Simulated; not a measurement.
The cell is COD entry 2310835, as deposited and not checked against the literature; nothing was relaxed.

Gd2SeO2: DFT, PBE, all-electron PAW with datasets made for the crystal, scalar-relativistic.

```yaml
crystal:
  lattice:
    - [3.8730015637, 0.0, 0.0]
    - [-1.9365007818, 3.354117743, 0.0]
    - [0.0, 0.0, 6.854]
  atoms:
    - { symbol: Gd, position: [0.3333333333, 0.6666666667, 0.29], spin: 7.0 }
    - { symbol: Gd, position: [0.6666666667, 0.3333333333, 0.71], spin: 7.0 }
    - { symbol: Se, position: [0.0, 0.0, 0.0] }
    - { symbol: O, position: [0.3333333333, 0.6666666667, 0.62] }
    - { symbol: O, position: [0.6666666667, 0.3333333333, 0.38] }
magnetization:
  spin_polarized: true
kpoints:
  mp_grid: { grid: [10, 10, 5] }
  band_path:
    path:
      - [0.0, 0.0, 0.0]
      - [0.5, 0.0, 0.0]
      - [0.3333333333, 0.3333333333, 0.0]
      - [0.0, 0.0, 0.0]
      - [0.0, 0.0, 0.5]
      - [0.5, 0.0, 0.5]
      - [0.3333333333, 0.3333333333, 0.5]
      - [0.0, 0.0, 0.5]
      - [0.5, 0.0, 0.5]
    npoints: 8
scf:
  occupations: { method: fermi_dirac, width: 0.05 }
hamiltonian:
  xc: pbe
  pseudopotentials: { kind: all_electron, datasets: crystal }
output:
  forces: true
  stress: true
  eigenvalues: true
  efg: { contact_densities: true }
```

Output:

```
hamiltonian.pseudopotentials.datasets: crystal makes datasets for this crystal and solves the spheres of its atoms anew in each pass: cutoff 360.0 eV, the density's 1440.0 eV; for an error of 0.50 meV an atom under PBE, 2.5 meV for the cell; an energy difference from a run of another recipe may be off by several times the error for the cell, under r2SCAN by more, where some 0.1 meV an atom stays at smaller errors; O in spheres of 0.995 Å, 6 of its electrons in bands; Se in spheres of 1.376 Å, 6 of its electrons in bands; Gd in spheres of 1.259 Å, 18 of its electrons in bands
Gd: output.efg is read without spin–orbit coupling, which moves field gradients at and beside such atoms by some per cent and up to a factor of two; PAW files take it under magnetization.noncollinear and magnetization.spin_orbit
Engine: dft
Pseudopotentials: kind: all_electron
Pseudopotential: Gd, paw, valence charge 18, recommended cutoff 360 eV (normal), Koelling and Harmon's equation, gaussian nucleus
Pseudopotential: Se, paw, valence charge 6, recommended cutoff 360 eV (normal), Koelling and Harmon's equation, gaussian nucleus
Pseudopotential: O, paw, valence charge 6, recommended cutoff 360 eV (normal), Koelling and Harmon's equation, gaussian nucleus
Functional definition: PBE
  parameter kappa = 0.804
  parameter beta = 0.06672455060314922
  exchange = pbe_x(kappa = kappa, mu = beta*pi^2/3)
  correlation = pbe_c(beta = beta)
a search for the magnetic state begins, with frozen cores and fixed partial waves. It gives no result and prints no iterations
the search for the magnetic state of this step took 10 SCF iterations with frozen cores. It stayed in its first state, in which the spheres begin
Crystal: 5 atoms, lattice volume = 89.037 Å³
Basis set: ecut = 360 eV, 1323 PW (Γ), exchange–correlation on 48×48×90 points (8 copies of the dense FFT grid, shifted against one another)
Bands: 41, of which v1, the nominal top of the filled ones, is band 27 counted from 1 (26 counted from 0)
Symmetry: 12 space group operations
Space group: P-3m1 (ITA 164), of the structure as read, at distance tolerance 4.5e-5 Å
Magnetic group: BNS 164.85 (UNI 1315), of the structure as read, at distance tolerance 4.5e-5 Å
k-points: 58 of 500
Non-local potential: Gd, projectors of the file, l = 0: 2, l = 1: 2, l = 2: 1, l = 3: 2
Non-local potential: Se, projectors of the file, l = 0: 1, l = 1: 1
Non-local potential: O, projectors of the file, l = 0: 1, l = 1: 2
PAW form: soft (Blöchl's): semilocal exchange-correlation on the pseudo side does not see the compensation charge
PAW one-centre angular grid: Gd, 590 points (default); XC on its mesh's 1807 points in the sphere
PAW one-centre angular grid: Se, 110 points (default); XC on its mesh's 1903 points in the sphere
PAW one-centre angular grid: O, 110 points (default); XC on its mesh's 1943 points in the sphere
Initial density: read from a saved state, or passed on in memory by an earlier SCF of this step, an earlier step, the calling program or the single point that the run made first
Starting moments: Σ|m| = 14 μB on 2 of 5 sites; this step starts from the density that it was given
Initial wavefunctions: pseudopotential atomic-orbital guess
Functional: x = pbe(κ = 0.804, μ = 0.2195149727645171), c = pbe(β = 0.06672455060314922)
iter 1 solved again at ethr=2.12e-5 eV; its pass at ethr=1.00e-1 eV (dr2=1.15e-2 eV) is discarded
SCF iter   1: F=—  HF=-683619.323233 eV  |F-HF|=—  |Δ(HF+E_count)|=         —  Δρ=4.17e-3 (↑4.17e-3 ↓3.39e-3)  dr2=8.13e-3  dr2_m=8.83e-4  M=14.000 μB ∫|m|=14.003 μB  β_m=0.30  ethr=2.12e-5  ⟨swp⟩=10.3  Hψ=34506  notcnv=0
preconditioner: auto → Resta (q_TF=auto, 2.510 Å⁻¹)  ε∞=6.3  [insulator: Δε(μ)=1.385 eV  Ē_g=12.135 eV  σ=0.050 eV  W_gap=1.00  n_scr=22 (ndim 8)  ℏωp=27.8 eV  f_vac=0.021  D(μ)=0.00/eV (n_scr^D=0)  ε∞_Penn≈6.3]
spin=Collinear: Resta preconditioning applied to the charge; magnetization (m = ρ↑ − ρ↓) channel mixes plain (no charge-response kernel on spin).
SCF iter   2: F=—  HF=-683619.309850 eV  |F-HF|=—  |Δ(HF+E_count)|=   1.34e-2  Δρ=3.13e-3 (↑3.13e-3 ↓2.51e-3)  dr2=6.20e-3  dr2_m=4.35e-4  M=14.000 μB ∫|m|=14.004 μB  β_m=0.65  ethr=1.51e-5  ⟨swp⟩=2.8  Hψ=8275  notcnv=0  defer=1
SCF iter   3: F=—  HF=-683619.300671 eV  |F-HF|=—  |Δ(HF+E_count)|=   9.18e-3  Δρ=1.35e-3 (↑1.09e-3 ↓1.35e-3)  dr2=4.19e-3  dr2_m=2.83e-5  M=14.000 μB ∫|m|=14.003 μB  β_m=0.63  ethr=1.15e-5  ⟨swp⟩=3.9  Hψ=9987  notcnv=0
iter 4 solved again at ethr=1.55e-7 eV; its pass at ethr=7.77e-6 eV (dr2=8.35e-5 eV) is discarded
SCF iter   4: F=—  HF=-683619.302382 eV  |F-HF|=—  |Δ(HF+E_count)|=   1.71e-3  Δρ=1.78e-4 (↑1.78e-4 ↓1.69e-4)  dr2=8.83e-5  dr2_m=1.60e-6  M=14.000 μB ∫|m|=14.004 μB  β_m=0.63  ethr=1.55e-7  ⟨swp⟩=3.4  Hψ=19908  notcnv=0
SCF iter   5: F=—  HF=-683619.302012 eV  |F-HF|=—  |Δ(HF+E_count)|=   3.70e-4  Δρ=1.04e-4 (↑1.04e-4 ↓8.85e-5)  dr2=2.86e-5  dr2_m=1.91e-7  M=14.000 μB ∫|m|=14.003 μB  β_m=0.82  ethr=1.55e-7  ⟨swp⟩=3.0  Hψ=8067  notcnv=0
SCF iter   6: F=—  HF=-683619.301911 eV  |F-HF|=—  |Δ(HF+E_count)|=   1.01e-4  Δρ=6.14e-5 (↑6.14e-5 ↓5.45e-5)  dr2=8.74e-6  dr2_m=4.38e-8  M=14.000 μB ∫|m|=14.003 μB  β_m=0.91  ethr=5.30e-8  ⟨swp⟩=3.0  Hψ=11998  notcnv=0
SCF iter   7: F=—  HF=-683619.301911 eV  |F-HF|=—  |Δ(HF+E_count)|=   4.41e-7  Δρ=3.01e-5 (↑3.01e-5 ↓2.56e-5)  dr2=2.01e-6  dr2_m=1.07e-8  M=14.000 μB ∫|m|=14.003 μB  β_m=0.74  ethr=1.62e-8  ⟨swp⟩=3.6  Hψ=10370  notcnv=0
SCF iter   8: F=—  HF=-683619.301909 eV  |F-HF|=—  |Δ(HF+E_count)|=   1.14e-6  Δρ=4.71e-6 (↑3.78e-6 ↓4.71e-6)  dr2=5.09e-8  dr2_m=1.63e-9  M=14.000 μB ∫|m|=14.003 μB  β_m=0.87  ethr=3.72e-9  ⟨swp⟩=3.0  Hψ=10073  notcnv=0
SCF iter   9: F=-683619.301909 eV  HF=-683619.301909 eV  |F-HF|=1.15e-8  |Δ(HF+E_count)|=   7.92e-9  Δρ=2.50e-6 (↑2.50e-6 ↓2.45e-6)  dr2=1.92e-8  dr2_m=1.56e-10  M=14.000 μB ∫|m|=14.003 μB  ethr=9.43e-11  ⟨swp⟩=3.4  Hψ=9686  notcnv=0
SCF 1 converged in 9 iterations: F = -683619.301910 eV  dr2 = 1.92e-8
  Residual-converged pass: ⟨swp⟩=3.5  Hψ=8636  notcnv=0  max |occ|·‖R‖ = 6.6e-6 eV (tolerance 6.7e-6 eV)  dr2=2.03e-8  dr2_m=1.53e-10  dr2_onsite=1.03e-8  max |Δocc| = 1.9e-12
  greatest PAW one-centre occupation: 0.988 electrons in one spin orbital (limit 2), on the Gd atom at site 0 (counted from 0), in its partial waves of l = 3
NSCF: frozen V_eff on 65 k-points
SCF converged after 9 iterations
Magnetization: 14.0000 μB (34.0000 up, 20.0000 down)
Absolute magnetization: 14.0030 μB (∫|ρ↑−ρ↓|)
Spin contamination: 0.1101 ħ² per cell (⟨S²⟩ above its minimum at these occupations)
Per-site moments (μB) at R_I (Å): [(6.773126767706536, 0.93300075), (6.773126767706537, 0.93300075), (0.008823222615264536, 1.2341155747537578), (0.006626923694504073, 0.93300075), (0.006626923694502365, 0.93300075)]
Free energy (F): -683619.301910 eV
Harris-Foulkes:  -683619.301910 eV  (|F-HF|=1.15e-8)
Internal energy: -683619.301910 eV  (E = F + TS)
E sigma→0 (E₀):  -683619.301910 eV
Entropy (-TS):   -0.000000 eV (-0.000 meV/atom)
Past the cutoff: the bands carry plane waves up to 1.75 times it, of which those up to 1.5 times it add -0.000293 eV an atom, each by itself; the spheres take 0.000277 eV an atom off the energy for waves past 1.75 times it
By the cutoff:   a pressure is off by up to 0.007 GPa (1.2 times the spheres' own share and the shells' term, over an atom's volume, and 0.004 GPa: a bound that held against runs at twice the plane waves)
Past the cutoffs: a stress includes 0.0014 GPa for waves and charges beyond them, in addition to the slope of what the spheres take
In the spheres:  the bands' charges fall short by 2.1e-6 e at most (sound up to 1e-3)
Fermi energy:    14.424436 eV
--- Per-component energies (eV) ---
  The terms above E_closure are by the made datasets' own strengths, without shells solved beside the bands.
--- Forces (eV/Å), atoms counted from 1 ---
  atom   1  Gd    -0.00000000    -0.00000000    -0.10024553
  atom   2  Gd     0.00000000     0.00000000     0.10024553
  atom   3  Se     0.00000000     0.00000000     0.00000000
  atom   4  O     -0.00000000     0.00000000     0.44929359
  atom   5  O      0.00000000    -0.00000000    -0.44929359
  max |Σ_I F_I| component: 2.78e-17 eV/Å
--- Stress (GPa, compression-positive) ---
        2.941322      -0.000000       0.000000
        0.000000       2.941322      -0.000000
        0.000000      -0.000000       3.694810
  P = ⅓ Tr σ = 3.1925 GPa (31.925 kbar)
--- PAW observables at the nuclei: V_zz in 10²¹ V/m², potentials from the cell's mean, atoms counted from 1 ---
  atom   1  Gd V_zz =    -3.285576   η = 0.0000   by run symmetry: allowed
            electrostatic potential = -11777.419484 V   contact ρ = 3981413.454711 e/Å³   contact ρ_s (e/Å³): all electrons +7.219495, valence +49.087420
  atom   2  Gd V_zz =    -3.285576   η = 0.0000   by run symmetry: allowed
            electrostatic potential = -11777.419484 V   contact ρ = 3981413.454711 e/Å³   contact ρ_s (e/Å³): all electrons +7.219495, valence +49.087420
  atom   3  Se V_zz =    +5.427672   η = 0.0000   by run symmetry: allowed
            electrostatic potential = -4715.947938 V   contact ρ = 262939.272047 e/Å³   contact ρ_s (e/Å³): all electrons -0.174904, valence -0.173446
  atom   4  O  V_zz =    -1.547773   η = 0.0000   by run symmetry: allowed
            electrostatic potential = -628.381213 V   contact ρ = 2157.776105 e/Å³   contact ρ_s (e/Å³): all electrons -0.141304, valence -0.130884
  atom   5  O  V_zz =    -1.547773   η = 0.0000   by run symmetry: allowed
            electrostatic potential = -628.381213 V   contact ρ = 2157.776105 e/Å³   contact ρ_s (e/Å³): all electrons -0.141304, valence -0.130884
--- Band table (eV; the first three rows and the last of 116) ---
  k-point 0 ↑: bands = ["-30.1313", "-30.0912", "-8.3185", "-7.5094", "-7.5094", "-7.4386", "-7.4263", "-7.4263", "-3.5851", "-3.3834", "1.8390", "9.4452", "9.4452", "9.5143", "9.5613", "9.7593", "9.7593", "10.2872", "10.3992", "10.3992", "10.4115", "10.4457", "10.4457", "10.4623", "10.4659", "10.5976", "10.5984", "10.5984", "10.8098", "10.8098", "11.0050", "12.9559", "13.6126", "13.6126", "16.1668", "17.2888", "17.2888"]
  k-point 1 ↑: bands = ["-30.1309", "-30.0917", "-8.3017", "-7.5091", "-7.5091", "-7.4654", "-7.4266", "-7.4266", "-3.5849", "-3.3580", "1.8011", "9.4274", "9.4274", "9.4640", "9.7197", "9.7703", "9.7703", "10.2685", "10.4077", "10.4077", "10.4108", "10.4492", "10.4492", "10.4623", "10.4658", "10.5479", "10.5583", "10.5583", "10.8373", "10.8373", "11.1452", "12.6779", "13.6550", "13.6550", "16.3622", "17.4090", "17.4090"]
  k-point 2 ↑: bands = ["-30.1301", "-30.0925", "-8.2723", "-7.5107", "-7.5085", "-7.5085", "-7.4272", "-7.4272", "-3.5845", "-3.3169", "1.7400", "9.4007", "9.4007", "9.4395", "9.7860", "9.7860", "9.9754", "10.1846", "10.4098", "10.4313", "10.4313", "10.4574", "10.4574", "10.4624", "10.4657", "10.4856", "10.4942", "10.4942", "10.8679", "10.8679", "11.5184", "12.0915", "13.7282", "13.7282", "16.7365", "17.7012", "17.7012"]
  k-point 57 ↓: bands = ["-27.0387", "-27.0321", "-6.8377", "-6.7648", "-5.6744", "-5.5183", "-5.3499", "-5.3104", "-2.1321", "-2.0610", "2.3028", "9.5244", "9.7628", "9.9864", "10.6511", "10.7577", "11.5302", "11.7161", "11.9927", "12.0859", "15.4599", "15.5546", "15.5597", "15.5907", "15.6445", "15.6519", "15.6677", "15.6914", "15.7115", "15.7768", "15.8633", "15.8727", "15.9159", "15.9335", "17.1445", "17.9582", "18.9679"]
```

Where the f shell is localised, expect the real compound to differ from this run without U.

Other magnetic orders may lie lower; this is the state that the run reached.

Run time: the run behind this (5 atoms in its input) needed 57 s of wall time on 2 threads (processor not recorded). The program was a development build.
